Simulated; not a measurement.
GaAgSe2:

```
CELL_PARAMETERS angstrom
-2.99605 2.99605 5.44150
2.99605 -2.99605 5.44150
2.99605 2.99605 -5.44150
ATOMIC_POSITIONS crystal
Ag 0.75000 0.25000 0.50000
Ag 0.00000 0.00000 0.00000
Se 0.16330 0.62500 0.03830
Se 0.87500 0.83670 0.46170
Se 0.58670 0.12500 0.96170
Se 0.37500 0.41330 0.53830
Ga 0.25000 0.75000 0.50000
Ga 0.50000 0.50000 0.00000
```

```yaml
Program: an electronic-structure code
Task: single point
Functional: PBE
Potentials_or_basis: built-in PAW
Cutoff: "420 eV (not typed: the program's choice for these potentials)"
k_mesh: 6 × 6 × 6
Occupations: fermi-dirac, width 0.05 eV
Spin: no spin polarisation
```

On this cell: pressure 3.4 GPa; largest force 0.579 eV/Å; band gap on the k mesh 0.53 eV, direct.

The same run follows on a disturbed copy (atoms moved at random, drawn with an rms of 0.05 Å):

```
CELL_PARAMETERS angstrom
-2.99605 2.99605 5.44150
2.99605 -2.99605 5.44150
2.99605 2.99605 -5.44150
ATOMIC_POSITIONS crystal
Ag 0.74943 0.25420 0.49443
Ag 0.00655 0.00123 0.00283
Se 0.17191 0.62801 0.04392
Se 0.86294 0.82898 0.44718
Se 0.57958 0.13632 0.96389
Se 0.37484 0.41661 0.53533
Ga 0.25939 0.75625 0.50795
Ga 0.49877 0.49472 0.99358
```

What does the disturbed cell give?

The energy moves by +20.7 meV/atom; pressure 3.9 GPa; largest force 1.366 eV/Å; band gap on the k mesh 0.60 eV, direct.

Forces in eV/Å, atoms in the order of the input:
```
Ag   0.051  0.218 -0.102
Ag  -0.005 -0.155 -0.028
Se   0.129 -0.881 -0.199
Se   0.749  0.586  0.599
Se  -0.624  1.197 -0.206
Se  -0.598  0.128 -0.139
Ga   0.095 -0.543 -0.338
Ga   0.203 -0.550  0.413
```

Stress tensor (GPa, compression positive):
```
 4.03  0.03  1.04
 0.03  3.86 -0.46
 1.04 -0.46  3.87
```

Run times: of two timed runs behind this (PBE single point; inputs of 8 atoms), the shorter took 10 s of wall time and the longer 37 s, on 4 threads of Arm Neoverse V1. Launch command: `dft run input.yaml --threads 4 --pin off --max-ram 10240MiB --backend cpu --events-out ev --progress --plain --runs-dir out`. The hosts were shared, and the program was a development build.
